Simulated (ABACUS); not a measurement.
Crystal: SnSe.

```xyz
2
Lattice="0.0000 3.0100 3.0100 3.0100 0.0000 3.0100 3.0100 3.0100 0.0000" Properties=species:S:1:pos:R:3 pbc="T T T"
Sn    0.0000    0.0000    0.0000
Se    3.0100    3.0100    3.0100
```

Measurements of this composition are mostly on another form, of space group No. 62.

- Program: ABACUS 3.10.1
- Task: single point
- Functional: PBE
- Potentials or basis: PseudoDojo NC SR 0.4.1 PBE standard
- Cutoff: 1184 eV
- Density cutoff: 4735 eV
- Basis: plane waves
- k mesh: 8 × 8 × 8
- Occupations: fermi-dirac, width 0.05 eV
- Spin: no spin polarisation

On this cell: pressure 0.9 GPa; largest force zero by symmetry; band gap on the k mesh 0.58 eV, direct.

The same run follows on a disturbed copy (atoms moved at random, drawn with an rms of 0.05 Å):

```
Sn Se
1.0
     0.00000    3.01000    3.01000
     3.01000    0.00000    3.01000
     3.01000    3.01000    0.00000
Sn Se
1 1
Cartesian
  0.0262 -0.0361 -0.0484
  3.0363 3.0100 3.0145
```

Task: What does the disturbed cell give?

Result: The energy moves by +0.2 meV/atom; pressure 1.0 GPa; largest force 0.014 eV/Å; band gap on the k mesh 0.57 eV, direct.

Forces on the atoms (eV/Å):
```
Sn   0.000  0.008  0.012
Se   0.000 -0.008 -0.012
```

Caveats: spin-orbit coupling is left out, which moves the levels of the heavy elements.

A k mesh can miss the band edges.

Of two timed runs behind this (PBE single point; inputs of 2 atoms), the shorter needed 14 s of wall time and the longer 2 min, on 4 MPI ranks of Intel Xeon Platinum 8259CL (Skylake/Cascade Lake). Launch command: `OMP_NUM_THREADS=1 mpirun -np 4 abacus > log`. The hosts were shared, so the times are rough.
